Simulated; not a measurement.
**Is this CrB₄ structure stable?**

It was relaxed at this level from a measured cell (COD).

Method: DFT PBE, scalar-relativistic, plane waves, PAW. Plane waves to 420 eV, a 16×16×16 mesh through Γ for the 5-atom cell and 0.10 eV Gaussian smearing; no spin polarisation.

```cif
data_structure
_symmetry_space_group_name_H-M 'Immm'
_symmetry_Int_Tables_number 71
_cell_length_a 2.8515
_cell_length_b 4.7455
_cell_length_c 5.4836
_cell_angle_alpha 90.000
_cell_angle_beta 90.000
_cell_angle_gamma 90.000
_cell_volume 74.20
loop_
_atom_site_label
_atom_site_type_symbol
_atom_site_symmetry_multiplicity
_atom_site_Wyckoff_symbol
_atom_site_fract_x
_atom_site_fract_y
_atom_site_fract_z
_atom_site_occupancy
Cr1 Cr 2 a 0.00000 0.00000 0.00000 1
B1 B 8 l 0.00000 0.19558 0.65780 1
```

Energies over the elements count from the elements' standard structures at the same level, with no fitted energy shifts.

Task: These tests were run: energy against the elements; random kick, then relaxation without symmetry; phonons at Γ. What do they show?

Result:

```
                                         test                        result
                  energy against the elements                 −0.31 eV/atom
random kick, then relaxation without symmetry                       returns
                                 phonons at Γ  lowest optical mode 395 cm⁻¹
```

It fails none of these tests. Competing phases weren't compared here. Phonons away from Γ weren't computed.

Trial moments died out on the coarse mesh, so the last step has no spin; another magnetic start might hold. The kick test ran on a coarse mesh. The run for the phonons used a 16×16×16 k mesh and Fermi–Dirac smearing of 0.15 eV.

Wall time of the runs, where recorded: PBE single point (5 atoms), 5.5 s; PBE cell relaxation (5 atoms), 58 s; PBE phonon run, 6.8 min. They ran on one thread of AMD EPYC 9R45 (Zen 5). Launch command: `dft run input.yaml --threads 1 --pin off --max-ram 2560MiB --backend cpu --events-out ev --progress --plain --runs-dir out`. This isn't a like-for-like benchmark. The hosts were shared with other jobs. The program was a development build.
